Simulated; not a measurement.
## All-electron card of InRh

```
CELL_PARAMETERS angstrom
3.20968 0.00000 0.00000
0.00000 3.20968 0.00000
0.00000 0.00000 3.20968
ATOMIC_POSITIONS crystal
In 0.00000 0.00000 0.00000
Rh 0.50000 0.50000 0.50000
```

Atom numbers follow the list: In1, Rh2.

The cell is the one relaxed in the Materials Project (mp-899), not relaxed further here; entries there can be hypothetical.

Spin–orbit coupling is left out, though it moves levels of the heavy atoms by tenths of an eV or more.

All numbers are computed: DFT, r2SCAN, all-electron LAPW, scalar-relativistic; DFT, r2SCAN, PAW with the program's default frozen-core files, scalar-relativistic.

For LAPW: a Γ-centred 11×11×11 k mesh, Fermi–Dirac smearing of 0.03 eV, basis error target 0.25 meV/atom, no spin polarisation. PAW takes a cutoff of 500 eV at this cell (files made with PBE, cores remade for this functional). The runs share mesh, smearing and spin set-up. Values come from LAPW unless marked.

```yaml
Pressure_at_this_cell: -8.0 kbar
Density_of_states_at_the_Fermi_level_0.2_eV_bin: 1.21 states/eV per cell
Bader_charges_from_the_PAW_run: In1 +0.69, Rh2 -0.69 e
Volume_per_atom: 16.53 Å³
```

Question: Band gap: what does the calculation give?

Answer: none: bands cross the Fermi level, a metal.

Question: Predict this quantity. Löwdin charges (with 0.07 e of the cell spilling out of the atomic basis, so their sizes and signs hang on that basis).

Answer: In1 -0.02, Rh2 0.09 e.

Of two timed runs behind this (inputs of 2 atoms), the shorter needed 16 s of wall time and the longer 35 s, on one thread (processor not recorded). The program was a development build.
